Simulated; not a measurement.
**NaVS2: do energies and stresses tell the same story?**

Theory: DFT PBEsol, scalar-relativistic, plane waves, PAW.

Plane waves to 420 eV, a k mesh through Γ of 12×12×12 on the computed 4-atom cell and Gaussian smearing (0.10 eV); no spin polarisation.

Relaxed cell: R3m, a = 3.326 Å, b = 3.326 Å, c = 20.590 Å, α = 90.00°, β = 90.00°, γ = 120.00°, 4 atoms in the primitive cell. Whether it is the stable form of this composition wasn't checked.

Energies at zero smearing and pressures from the stress tensor, at volumes with shape and atoms relaxed:
```tsv
V (Å³/atom)	E − E(first) (meV/atom)	P (GPa)
15.454	0.00	5.14
15.947	-11.47	2.36
16.440	-15.01	-0.01
16.933	-11.80	-2.03
17.427	-2.85	-3.73
```

**Question.** Check P = −dE/dV between neighbouring volumes, and get the bulk modulus from the pressures alone.

**Answer.** With 1 eV/Å³ = 160.2 GPa:
```tsv
middle V (Å³/atom)	−ΔE/ΔV (GPa)	mean P (GPa)
15.700	3.725	3.751
16.194	1.151	1.175
16.687	-1.043	-1.020
17.180	-2.906	-2.880
```

The two differ by 0.03 GPa at most. The mean of two end pressures misses the average over a step by about ΔV² P″/12, up to 0.03 GPa here; with that taken off 0.01 GPa remains. Around V = 16.440 Å³/atom, the two neighbours give B = −V ΔP/ΔV = 16.440 × 4.39 / 0.986 = 73.2 GPa, against B0 = 72.9 GPa from the Birch–Murnaghan fit of the energies.

A ferromagnetic start lost its moments in a first run, so spin was left out; other magnetic orders weren't tried.

Cost: 6 runs of about 13 core-minutes in all, on Arm Neoverse V1 (shared hosts).